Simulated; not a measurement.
# SnS (Cmcm): equation of state

How stiff is SnS in PBE, and what volume does it want? The cell is scaled to several volumes.

Everything below comes from runs of the program. Logs are shortened: lines on timing, memory, paths and dates and some standing lists are left out, and cuts for length are marked.

### Step 1. Starting point

The structure is orthorhombic, space group Cmcm (No. 63). The conventional cell has a = 4.148 Å, b = 11.480 Å, c = 4.177 Å, α = 90.00°, β = 90.00°, γ = 90.00°. Around Sn (site symmetry m2m) lie 5 S at 2.63 to 2.96 Å. S (site symmetry m2m) is surrounded by 5 Sn at 2.63 to 2.96 Å.

Measurements of this composition are mostly on another form, of space group No. 62.

### Step 2. Single point, PBE, 23.37 Å³/atom (volume scaled by 0.94)

The input, input.yaml:

```yaml
crystal:
  lattice:
    - [2.0316615895, -5.622824264, 0.0]
    - [2.0316615895, 5.622824264, 0.0]
    - [0.0, 0.0, 4.0917311761]
  atoms:
    - { symbol: Sn, position: [0.12, 0.88, 0.75] }
    - { symbol: Sn, position: [0.88, 0.12, 0.25] }
    - { symbol: S, position: [0.349, 0.651, 0.75] }
    - { symbol: S, position: [0.651, 0.349, 0.25] }
hamiltonian:
  xc: pbe
  pseudopotentials: { kind: paw }
kpoints:
  mp_grid: { grid: [7, 7, 7] }
scf:
  occupations: { method: fermi_dirac, width: 0.05 }
output:
  forces: true
  stress: true
  eigenvalues: true
```

Potentials or basis: built-in PAW.

Launch:

```bash
$ dft run input.yaml --threads 2 --pin off --max-ram 5120MiB --backend cpu --events-out ev --progress --plain --runs-dir out
```

Output:

```text
Warning: RAYON_NUM_THREADS=2 ignored (pool sized by the plan → 2); use --threads N
Engine: dft, x86_64-unknown-linux-gnu
Pseudopotentials: kind: paw
Pseudopotential: Sn, paw, valence charge 14, recommended cutoff 420 eV (normal), Sn.paw
Pseudopotential: S, paw, valence charge 6, recommended cutoff 420 eV (normal), S.paw
Functional definition: PBE
  parameter kappa = 0.804
  parameter beta = 0.06672455060314922
  exchange = pbe_x(kappa = kappa, mu = beta*pi^2/3)
  correlation = pbe_c(beta = beta)
Crystal: 4 atoms, lattice volume = 93.485 Å³
Basis set: ecut = 420 eV, 1813 PW (Γ), exchange–correlation on 80×80×60 points (8 copies of the dense FFT grid, shifted against one another)
Bands: 24, of which v1, the nominal top of the filled ones, is band 20 counted from 1 (19 counted from 0)
Symmetry: 8 space group operations
Space group: Cmcm (ITA 63), of the structure as read, at distance tolerance 4.5e-5 Å
k-points: 64 of 343
Non-local potential: Sn, projectors of the file, l = 0: 2, l = 1: 2, l = 2: 2, l = 3: 2
Non-local potential: S, projectors of the file, l = 0: 2, l = 1: 2, l = 2: 2
PAW form: soft (Blöchl's): semilocal exchange-correlation on the pseudo side does not see the compensation charge
PAW one-centre angular grid: Sn, 590 points (default); XC on 64 Gauss nodes
PAW one-centre angular grid: S, 110 points (default); XC on 64 Gauss nodes
Initial density: superposition of atomic densities (neutral atoms: chi_scale 0, normalization atom), corrected by the library's trained network
Initial wavefunctions: pseudopotential atomic-orbital guess
Functional: x = pbe(κ = 0.804, μ = 0.2195149727645171), c = pbe(β = 0.06672455060314922)
SCF iter   1: F=—  HF=-13854.244984 eV  |F-HF|=—  |Δ(HF+E_count)|=         —  Δρ=1.62e-3  dr2=1.81e-3  ethr=1.77e-3  ⟨swp⟩=6.5  Hψ=7498  notcnv=0
preconditioner: auto → Resta (q_TF=auto, 2.368 Å⁻¹)  ε∞=3.2  [insulator: Δε(μ)=0.621 eV  Ē_g=16.228 eV  σ=0.050 eV  W_gap=1.00  n_scr=26 (ndim 8)  ℏωp=24.3 eV  f_vac=0.000  D(μ)=0.00/eV (n_scr^D=0)  ε∞_Penn≈3.2]
SCF iter   2: F=—  HF=-13854.243904 eV  |F-HF|=—  |Δ(HF+E_count)|=   1.08e-3  Δρ=8.76e-4  dr2=4.62e-4  ethr=4.53e-6  ⟨swp⟩=2.0  Hψ=3252  notcnv=0
SCF iter   3: F=—  HF=-13854.244228 eV  |F-HF|=—  |Δ(HF+E_count)|=   3.24e-4  Δρ=3.28e-4  dr2=8.83e-5  ethr=1.15e-6  ⟨swp⟩=2.0  Hψ=2816  notcnv=0
SCF iter   4: F=—  HF=-13854.244253 eV  |F-HF|=—  |Δ(HF+E_count)|=   2.51e-5  Δρ=9.65e-5  dr2=7.61e-6  ethr=2.21e-7  ⟨swp⟩=3.0  Hψ=2816  notcnv=0
SCF iter   5: F=—  HF=-13854.244253 eV  |F-HF|=—  |Δ(HF+E_count)|=   7.12e-8  Δρ=1.61e-5  dr2=2.31e-7  ethr=1.90e-8  ⟨swp⟩=2.0  Hψ=2816  notcnv=0
SCF iter   6: F=-13854.244253 eV  HF=-13854.244253 eV  |F-HF|=1.21e-8  |Δ(HF+E_count)|=   5.04e-8  Δρ=5.47e-6  dr2=2.52e-8  ethr=2.50e-10  ⟨swp⟩=6.7  Hψ=7153  notcnv=0
SCF 1 converged in 6 iterations: F = -13854.244253 eV  dr2 = 2.52e-8
SCF converged after 6 iterations
Free energy (F): -13854.244253 eV
Harris-Foulkes:  -13854.244253 eV  (|F-HF|=1.21e-8)
Internal energy: -13854.244224 eV  (E = F + TS)
E sigma→0 (E₀):  -13854.244239 eV
Entropy (-TS):   -0.000028 eV (-0.007 meV/atom)
Fermi energy:    9.190373 eV
--- Per-component energies (eV) ---
  E_band       = -185.134872
  E_kinetic    = 584.509702
  E_local      = -2075.305924  (includes V_loc(G=0)·N_el)
  E_nonlocal   = -8.244253
  E_hartree    = 1196.808270
  E_xc         = -961.047260
  E_vxc        = -368.500795  (∫ρ·V_xc dr)
  E_paw        = -9467.644049  (= ΣΔE_a)
  E_vpaw       = -711.212037  (= ΣTr[D̂ρ^β])
  E_aug_tail   = 0.000002  (compensation charges beyond the density's cutoff)
  E_ewald      = -3123.320713
  E_smearing   = -0.000028  (= −TS)
  E_closure    = 0.000000  (closes the sum)
  Σ components = -13854.244253   (vs F -13854.244253, Δ=0.00e0)
--- Forces (eV/Å), atoms counted from 1 ---
  atom   1  Sn     0.00000000    -0.08308089     0.00000000
  atom   2  Sn     0.00000000     0.08308089     0.00000000
  atom   3  S      0.00000000    -0.20404502     0.00000000
  atom   4  S      0.00000000     0.20404502     0.00000000
  max |Σ_I F_I| component: 2.78e-17 eV/Å
--- Stress (GPa, compression-positive) ---
        1.496974       0.000000       0.000000
        0.000000       3.806825       0.000000
        0.000000       0.000000       1.468268
  P = ⅓ Tr σ = 2.2574 GPa (22.574 kbar)
--- Band table (eV; the first three rows and the last of 64) ---
  k-point 0: bands = ["-12.6168", "-12.6166", "-12.5916", "-12.5899", "-12.5833", "-12.5760", "-12.5418", "-12.5412", "-12.5325", "-12.4856", "-5.1625", "-3.2294", "2.7754", "2.9477", "4.1834", "4.9416", "5.4030", "6.3096", "6.8222", "8.1692", "12.3791", "12.7603", "12.9482", "13.3038"]
  k-point 1: bands = ["-12.6146", "-12.6113", "-12.5939", "-12.5926", "-12.5869", "-12.5687", "-12.5424", "-12.5393", "-12.5316", "-12.4905", "-5.0422", "-3.2485", "2.3024", "2.9747", "3.8761", "5.3287", "5.5509", "6.4309", "7.1181", "8.0299", "12.0801", "12.1626", "12.8872", "13.2741"]
  k-point 2: bands = ["-12.6102", "-12.6053", "-12.5983", "-12.5945", "-12.5871", "-12.5542", "-12.5457", "-12.5354", "-12.5302", "-12.5031", "-4.7006", "-3.3697", "1.6478", "2.5466", "3.8893", "5.6789", "5.9618", "6.7124", "7.7198", "7.8427", "11.0614", "11.1264", "11.3346", "12.2794"]
  k-point 63: bands = ["-12.6097", "-12.6037", "-12.5990", "-12.5949", "-12.5766", "-12.5690", "-12.5397", "-12.5311", "-12.5192", "-12.5116", "-4.0673", "-3.7225", "0.7085", "1.2217", "6.2750", "6.3826", "6.7791", "6.8474", "7.5506", "8.0847", "10.2405", "11.1276", "11.1663", "11.6319"]
```

It took 4.5 s on 2 threads of Intel Xeon at 2.70GHz, shared host; peak memory 0.45 GiB.

Results:

- Free energy: -13854.2443 eV
- Pressure: 2.3 GPa
- Largest force: 0.204 eV/Å
- Band gap on the k mesh: 0.62 eV, indirect (least direct gap 0.86 eV)

Caveat: odd divisions of the mesh miss points on the zone boundary, where band edges often lie, so the gap on the mesh can be too wide; spin-orbit coupling is left out, which moves the levels of the heavy elements; the cell was measured hot, at 905 K.

### Step 3. Single point, PBE, 23.87 Å³/atom (volume scaled by 0.96)

Edit input.yaml of step 2 so:

```diff
@@ -2,5 +2,5 @@
   lattice:
-    - [2.0316615895, -5.622824264, 0.0]
-    - [2.0316615895, 5.622824264, 0.0]
-    - [0.0, 0.0, 4.0917311761]
+    - [2.0459695369, -5.6624229227, 0.0]
+    - [2.0459695369, 5.6624229227, 0.0]
+    - [0.0, 0.0, 4.1205471338]
   atoms:
```

Potentials or basis: built-in PAW.

Launch:

```bash
$ dft run input.yaml --threads 2 --pin off --max-ram 5120MiB --backend cpu --events-out ev --progress --plain --runs-dir out
```

Run time: 5.3 s. Hardware: 2 threads of Intel Xeon at 2.70GHz, shared host; peak memory 0.47 GiB.

Results (log left out):

```yaml
Free_energy: -13854.2638 eV
Pressure: 0.9 GPa
Largest_force: 0.206 eV/Å
Band_gap_on_the_k_mesh: 0.70 eV, indirect (least direct gap 0.90 eV)
```

Caveat: odd divisions of the mesh miss points on the zone boundary, where band edges often lie, so the gap on the mesh can be too wide; spin-orbit coupling is left out, which moves the levels of the heavy elements; the cell was measured hot, at 905 K.

### Step 4. Single point, PBE, 24.37 Å³/atom (volume scaled by 0.98)

Edit input.yaml of step 3 so:

```diff
@@ -2,5 +2,5 @@
   lattice:
-    - [2.0459695369, -5.6624229227, 0.0]
-    - [2.0459695369, 5.6624229227, 0.0]
-    - [0.0, 0.0, 4.1205471338]
+    - [2.0600801175, -5.7014753493, 0.0]
+    - [2.0600801175, 5.7014753493, 0.0]
+    - [0.0, 0.0, 4.1489655983]
   atoms:
```

Launch:

```bash
$ dft run input.yaml --threads 2 --pin off --max-ram 5120MiB --backend cpu --events-out ev --progress --plain --runs-dir out
```

Wall time 6.7 s (2 threads of Intel Xeon at 2.70GHz, shared host); peak memory 0.47 GiB.

It converged, with:

- Free energy: -13854.2676 eV
- Pressure: -0.3 GPa
- Largest force: 0.320 eV/Å
- Band gap on the k mesh: 0.78 eV, indirect (least direct gap 0.94 eV)

Caveat: odd divisions of the mesh miss points on the zone boundary, where band edges often lie, so the gap on the mesh can be too wide; spin-orbit coupling is left out, which moves the levels of the heavy elements; the cell was measured hot, at 905 K.

### Step 5. Single point, PBE, 24.86 Å³/atom

Edit input.yaml of step 4 so:

```diff
@@ -2,5 +2,5 @@
   lattice:
-    - [2.0600801175, -5.7014753493, 0.0]
-    - [2.0600801175, 5.7014753493, 0.0]
-    - [0.0, 0.0, 4.1489655983]
+    - [2.074, -5.74, 0.0]
+    - [2.074, 5.74, 0.0]
+    - [0.0, 0.0, 4.177]
   atoms:
```

Launch:

```bash
$ dft run input.yaml --threads 2 --pin off --max-ram 5120MiB --backend cpu --events-out ev --progress --plain --runs-dir out
```

It took 5.2 s on 2 threads of Intel Xeon at 2.70GHz, shared host; peak memory 0.47 GiB.

Results (log left out):

- Free energy: -13854.2573 eV
- Pressure: -1.4 GPa
- Largest force: 0.427 eV/Å
- Band gap on the k mesh: 0.85 eV, indirect (least direct gap 0.98 eV)

Caveat: odd divisions of the mesh miss points on the zone boundary, where band edges often lie, so the gap on the mesh can be too wide; spin-orbit coupling is left out, which moves the levels of the heavy elements; the cell was measured hot, at 905 K.

### Step 6. Single point, PBE, 25.36 Å³/atom (volume scaled by 1.02)

Edit input.yaml of step 5 so:

```diff
@@ -2,5 +2,5 @@
   lattice:
-    - [2.074, -5.74, 0.0]
-    - [2.074, 5.74, 0.0]
-    - [0.0, 0.0, 4.177]
+    - [2.0877354996, -5.7780143529, 0.0]
+    - [2.0877354996, 5.7780143529, 0.0]
+    - [0.0, 0.0, 4.2046630578]
   atoms:
```

Potentials or basis: built-in PAW.

Launch:

```bash
$ dft run input.yaml --threads 2 --pin off --max-ram 5120MiB --backend cpu --events-out ev --progress --plain --runs-dir out
```

It took 5.4 s on 2 threads of Intel Xeon at 2.70GHz, shared host; peak memory 0.47 GiB.

It converged, with:

```yaml
Free_energy: -13854.2342 eV
Pressure: -2.3 GPa
Largest_force: 0.527 eV/Å
Band_gap_on_the_k_mesh: 0.91 eV, indirect (least direct gap 1.01 eV)
```

Caveat: odd divisions of the mesh miss points on the zone boundary, where band edges often lie, so the gap on the mesh can be too wide; spin-orbit coupling is left out, which moves the levels of the heavy elements; the cell was measured hot, at 905 K.

### Step 7. Single point, PBE, 25.86 Å³/atom (volume scaled by 1.04)

Edit input.yaml of step 6 so:

```diff
@@ -2,5 +2,5 @@
   lattice:
-    - [2.0877354996, -5.7780143529, 0.0]
-    - [2.0877354996, 5.7780143529, 0.0]
-    - [0.0, 0.0, 4.2046630578]
+    - [2.1012926035, -5.8155349779, 0.0]
+    - [2.1012926035, 5.8155349779, 0.0]
+    - [0.0, 0.0, 4.2319668298]
   atoms:
@@ -21 +21,5 @@
   eigenvalues: true
+  write_density: true
+  write_potential: true
+  elf: true
+  volumetric_format: npy
```

Launch:

```bash
$ dft run input.yaml --threads 2 --pin off --max-ram 5120MiB --backend cpu --events-out ev --progress --plain --runs-dir out
```

It took 7.1 s on 2 threads of Intel Xeon at 2.70GHz, shared host; peak memory 0.48 GiB.

The run converged. Its results:

```
Free energy            : -13854.1998 eV
Pressure               : -3.2 GPa
Largest force          : 0.620 eV/Å
Band gap on the k mesh : 0.96 eV, indirect (least direct gap 1.04 eV)
```

Caveat: odd divisions of the mesh miss points on the zone boundary, where band edges often lie, so the gap on the mesh can be too wide; spin-orbit coupling is left out, which moves the levels of the heavy elements; the cell was measured hot, at 905 K.

### Step 8. Single point, PBE, 26.35 Å³/atom (volume scaled by 1.06)

Edit input.yaml of step 7 so:

```diff
@@ -2,5 +2,5 @@
   lattice:
-    - [2.1012926035, -5.8155349779, 0.0]
-    - [2.1012926035, 5.8155349779, 0.0]
-    - [0.0, 0.0, 4.2319668298]
+    - [2.1146769937, -5.8525776007, 0.0]
+    - [2.1146769937, 5.8525776007, 0.0]
+    - [0.0, 0.0, 4.2589227593]
   atoms:
@@ -21,5 +21 @@
   eigenvalues: true
-  write_density: true
-  write_potential: true
-  elf: true
-  volumetric_format: npy
```

Launch:

```bash
$ dft run input.yaml --threads 2 --pin off --max-ram 5120MiB --backend cpu --events-out ev --progress --plain --runs-dir out
```

Wall time 6.1 s (2 threads of Intel Xeon at 2.70GHz, shared host); peak memory 0.47 GiB.

It converged, with:

| Property | Result |
| --- | --- |
| Free energy | -13854.1552 eV |
| Pressure | -4.0 GPa |
| Largest force | 0.707 eV/Å |
| Band gap on the k mesh | 1.00 eV, indirect (least direct gap 1.07 eV) |

Caveat: odd divisions of the mesh miss points on the zone boundary, where band edges often lie, so the gap on the mesh can be too wide; spin-orbit coupling is left out, which moves the levels of the heavy elements; the cell was measured hot, at 905 K.

### Step 9. Equation of state, PBE

Potentials or basis: built-in PAW.

No new run: the results of the series are fitted here.

What came out:

* Equilibrium volume: 24.24 Å³/atom
* Bulk modulus at fixed shape and positions: 57 GPa
* Pressure derivative of the bulk modulus: 4.3

Energy against volume, from the lowest point:
| volume (Å³/atom) | energy (meV/atom) |
| --- | --- |
| 23.371 | 5.84 |
| 23.869 | 0.95 |
| 24.366 | 0.00 |
| 24.863 | 2.59 |
| 25.360 | 8.34 |
| 25.858 | 16.94 |
| 26.355 | 28.09 |

Caveat: the cell was scaled at fixed shape and fractional positions, which overstates the stiffness of a crystal with free parameters, most of all of layers and chains; the cell was measured hot, at 905 K.
